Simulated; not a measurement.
Input and output of a relaxation of cell and atoms on Nb2O5 (C2/m) from a database of computed structures (a PAW code, PBE). The input holds the cell as the database lists it.

Input file:
```yaml
crystal:
  lattice:
    - [6.50374274, -1.9294121456, 0.0]
    - [6.50374274, 1.9294121456, 0.0]
    - [-0.0588419204, 0.0, 4.0181868313]
  atoms:
    - { symbol: Nb, position: [0.85347898, 0.85347898, 0.93193928] }
    - { symbol: Nb, position: [0.14652102, 0.14652102, 0.06806072] }
    - { symbol: O, position: [0.850962, 0.850962, 0.48437345] }
    - { symbol: O, position: [0.149038, 0.149038, 0.51562655] }
    - { symbol: O, position: [0.0, 0.0, 0.0] }
    - { symbol: O, position: [0.68510162, 0.68510162, 0.00543203] }
    - { symbol: O, position: [0.31489838, 0.31489838, 0.99456797] }
kpoints:
  mp_grid: { grid: [6, 6, 6] }
hamiltonian:
  xc: pbe
scf:
  occupations: { method: fermi_dirac, width: 0.02 }
relax:
  f_tol: 0.005
  cell: {}
output:
  write_density: true
  write_potential: true
  elf: true
  volumetric_format: npy
```

Run as `dft run input.yaml --threads 2 --pin off --max-ram 29491MiB --backend cpu --events-out ev --progress --plain --runs-dir out`. It took 32 s on 2 threads of AMD EPYC 7R13 Processor (Zen 3), on a shared host; peak host memory 0.66 GiB.

Task: Predict the output.

Result: The log, with set-up remarks and timings taken out:
```
Functional definition: PBE
Crystal: 7 atoms, lattice volume = 100.844 Å³
Basis set: ecut = 420 eV, 1981 PW (Γ)
Bands: 35, of which v1, the nominal top of the filled ones, is band 28 counted from 1 (27 counted from 0)
Symmetry: 4 space group operations
Space group: C2/m (ITA 12)
k-points: 68 of 216
relax step 1: F+E_penalty+E_count = -11948.02132334 eV  max|allowed force component| = 5.248e-1 eV/Å  Δτ_max = 0.0000 Å  P = -2.120 GPa  Ω = 100.844 Å³
relax step 2: F+E_penalty+E_count = -11948.03756884 eV  max|allowed force component| = 1.463e-1 eV/Å  Δτ_max = 0.0307 Å  P = +0.012 GPa  Ω = 100.138 Å³
relax step 3: F+E_penalty+E_count = -11948.03827219 eV  max|allowed force component| = 9.311e-2 eV/Å  Δτ_max = 0.0029 Å  P = +0.033 GPa  Ω = 100.215 Å³
relax step 4: F+E_penalty+E_count = -11948.03869521 eV  max|allowed force component| = 2.360e-2 eV/Å  Δτ_max = 0.0067 Å  P = +0.020 GPa  Ω = 100.366 Å³
relax step 5: F+E_penalty+E_count = -11948.03885963 eV  max|allowed force component| = 4.500e-3 eV/Å  Δτ_max = 0.0069 Å  P = +0.047 GPa  Ω = 100.405 Å³
relax step 6: F+E_penalty+E_count = -11948.03873486 eV  max|allowed force component| = 2.084e-3 eV/Å  Δτ_max = 0.0009 Å  P = -0.001 GPa  Ω = 100.442 Å³
relax step 7: F+E_penalty+E_count = -11948.03723955 eV  max|allowed force component| = 2.061e-3 eV/Å  Δτ_max = 0.0000 Å  P = -0.028 GPa  Ω = 100.442 Å³  (SCF on a basis re-selected at this cell)
SCF converged after 7 iterations
Free energy (F): -11948.037240 eV
Fermi energy:    7.198143 eV
--- Forces (eV/Å), atoms counted from 1 ---
  atom   1  Nb      0.00074      0.00000    -0.00037
  atom   2  Nb    -0.00074      0.00000      0.00037
  atom   3  O       0.00206      0.00000    -0.00080
  atom   4  O     -0.00206      0.00000      0.00080
  atom   5  O       0.00000      0.00000      0.00000
  atom   6  O       0.00009      0.00000    -0.00035
  atom   7  O     -0.00009      0.00000      0.00035
--- Stress (GPa, compression-positive) ---
       -0.042373       0.000000       0.005369
        0.000000      -0.041789       0.000000
        0.005369       0.000000       0.001116
  P = ⅓ Tr σ = -0.0277 GPa (-0.277 kbar)
--- Relaxed structure (6 steps of the walk, 6 accepted, 1 SCFs on fresh bases) ---
  F+E_penalty+E_count = -11948.03723955 eV   max|allowed force component| = 2.061e-3 eV/Å
  cell:  # Å, volume = 100.4421 Å³
    - [6.487929, -1.922551, 0.010503]
    - [6.487929, 1.922551, 0.010503]
    - [-0.052210, 0.000000, 4.026174]
  atoms:
    - { symbol: Nb, position: [0.853845, 0.853845, 0.932767] }
    - { symbol: Nb, position: [0.146155, 0.146155, 0.067233] }
    - { symbol: O, position: [0.852237, 0.852237, 0.491042] }
    - { symbol: O, position: [0.147763, 0.147763, 0.508958] }
    - { symbol: O, position: [0.000000, 0.000000, 0.000000] }
    - { symbol: O, position: [0.684628, 0.684628, 0.003814] }
    - { symbol: O, position: [0.315372, 0.315372, 0.996186] }
```
The trailing digits, and the zero of the energies, depend on the potentials and thresholds.

Planar averages along the third cell vector, from rho_z.tsv and v_z.tsv (valence density with its augmentation; electrostatic potential energy of an electron, of which only differences have a meaning):
```csv
z (Å),ρ (e/Å³),v_es (eV)
0.00,1.476,-10.91
0.30,1.153,-7.36
0.45,0.862,-3.72
0.75,0.399,3.88
1.04,0.180,8.30
1.34,0.181,10.42
1.49,0.249,9.98
1.79,0.468,8.28
2.09,0.537,7.74
2.39,0.356,9.12
2.54,0.249,9.98
2.83,0.158,9.77
3.13,0.258,6.30
3.43,0.600,0.43
3.58,0.862,-3.72
3.88,1.387,-9.98
```

The walk took 6 steps and changed the volume by -0.4 %. The last SCF, on a fresh basis, lies 2.3 meV an atom below the first. Final cell: it is monoclinic, C2/m (No. 12); conventional cell a = 12.976 Å, b = 3.845 Å, c = 4.027 Å, β = 90.7°, 14.35 Å³ an atom. Nb has 6 O at 1.78–2.25 Å; O has 2 Nb at 1.78–2.25 Å; O has 2 Nb at 1.91 Å; O has 3 Nb at 2.00–2.22 Å.

The values are computed, spin-unpolarised, and not measurements.
